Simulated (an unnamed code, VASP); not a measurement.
LiHF2 in VASP and in the unnamed code

```xyz
4
Lattice="1.4670 0.8470 4.3667 -1.4670 0.8470 4.3667 0.0000 -1.6939 4.3667" Properties=species:S:1:pos:R:3 pbc="T T T"
Li    0.0000    0.0000    0.0000
H     0.0000    0.0000    6.5500
F     0.0000    0.0000    5.4143
F     0.0000    0.0000    7.6858
```

The cell comes from a database or a generator and needn't be the stable form of this composition.

Alike in both runs: task single point; functional PBE; k mesh 6 × 6 × 6; occupations gaussian, width 0.1 eV; no spin polarisation.

|  | VASP | unnamed code |
| --- | --- | --- |
| version | VASP 6.6.1 | unnamed code |
| potentials or method | VASP PAW PBE potentials, release 64 (Li_sv, H, F) | scalar-relativistic, plane waves, PAW |
| plane-wave cutoff (eV) | 520 | 420 |
| valence electrons in the cell | 18 | 18 |

```tsv
	VASP	unnamed code	unnamed code less VASP
gap on the k mesh at the Fermi level (eV)	8.43	8.46	+0.024
least direct gap on the mesh (eV)	8.64	8.66	+0.023
rms of the force components (eV/Å)	0.048	0.022	-0.0265
```

Atom by atom the forces differ by 0.026 eV/Å (rms over components).

 As with any semilocal functional, this PBE gap is likely too small. A k mesh can miss the band edges.

Run times:

- unnamed code: 4.8 s of wall time on 1 thread (processor not recorded), started by `dft run input.yaml --threads 1 --pin off --max-ram 1331MiB --backend cpu --events-out ev --progress --plain --runs-dir out`.

Each time is that of a single run on a host shared with other jobs, which can slow it. A time includes anything else that the run computed. The unnamed code was a development build.
